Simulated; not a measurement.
Crystal: EuS.

```xyz
2
Lattice="0.0000 2.9785 2.9785 2.9785 0.0000 2.9785 2.9785 2.9785 0.0000" Properties=species:S:1:pos:R:3 pbc="T T T"
Eu    0.0000    0.0000    0.0000
S     2.9785    2.9785    2.9785
```

- Program: an electronic-structure code
- Task: relaxation of cell and atoms
- Functional: revPBE
- Dispersion: D3(BJ)
- Potentials or basis: built-in PAW
- Cutoff: 420 eV (not typed: the program's choice for these potentials)
- k mesh: 8 × 8 × 8
- Occupations: fermi-dirac, width 0.05 eV
- Spin: collinear spin, ferromagnetic start
- Starting moments: [7.0, 0.0] μB

At the start: volume 26.42 Å³/atom.

Question: Where does the relaxation end?

Answer: It ends after 5 steps and the volume is 23.75 Å³/atom (-10.1 %); space group Fm-3m (No. 225, to 0.05 Å); moment 6.96 μB per cell.

The path:
```tsv
step	energy change (eV)	largest force (eV/Å)	volume (Å³)
1	0.0000	0.0000	52.85
2	-0.0838	0.0000	46.26
3	-0.0889	0.0000	47.74
4	-0.0892	0.0000	47.50
5	-0.0874	0.0000	47.50
```

Final structure:
```
Eu S
1.0
     0.00000    2.87453    2.87453
     2.87453    0.00000    2.87453
     2.87453    2.87453    0.00000
Eu S
1 1
Direct
  0.00000 0.00000 0.00000
  0.50000 0.50000 0.50000
```

Caveat: the plane-wave basis is chosen anew once the cell has moved, so the energies of steps on either side of that aren't comparable; the volume moved by -10 % from the deposited cell, more than functionals usually miss; a cell with one magnetic atom can't hold antiferromagnetic order, which such compounds often take; without U or exact exchange the f levels are misplaced, which can close gaps and shift moments and volumes; the PAW data sets come from PBE, with cores solved anew for the run's functional, which leaves a small shift of forces and pressure.

Timing: the revPBE+D3(BJ) cell relaxation behind this (2 atoms in its input) took 12 s of wall time on 2 threads of Arm Neoverse V1, with a peak memory of 0.36 GiB. Launch command: `dft run input.yaml --threads 2 --pin off --max-ram 5632MiB --backend cpu --events-out ev --progress --plain --runs-dir out`. The host was shared, so the time is rough. The program was a development build.
